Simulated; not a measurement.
# YbTl: what relativity and spin–orbit coupling change

```
Yb Tl
1.0
     3.82600    0.00000    0.00000
     0.00000    3.82600    0.00000
     0.00000    0.00000    3.82600
Yb Tl
1 1
Direct
  0.50000 0.50000 0.50000
  0.00000 0.00000 0.00000
```

Atoms are numbered in the order listed.

The cell is COD entry 1527557, as deposited and not checked against the literature; nothing was relaxed.

Where the f shell is localised, expect the real compound to differ from this run without U.

One fixed cell is solved with PBE by all-electron LAPW under different relativistic treatments. Pressure is positive in compression.

Numerical set-up: a Γ-centred 10×10×10 k mesh, Fermi–Dirac smearing of 0.05 eV, basis error target 0.5 meV/atom, no spin polarisation.

```csv
setting,P (GPa)
scalar-relativistic,1.00
non-relativistic,?
with spin–orbit coupling,?
"scalar-relativistic, inner shells corrected to Dirac",1.03
```

Problem. Give the missing entry: row "with spin–orbit coupling", column "P (GPa)".

Solution. -0.01.

Problem. Fill in "P (GPa)" for the row "non-relativistic".

Solution. 8.64.

Run times: 4 timed runs behind this (inputs of 2 atoms) took 16 s to 20 min of wall time each, on one thread (processor not recorded). The program was a development build.
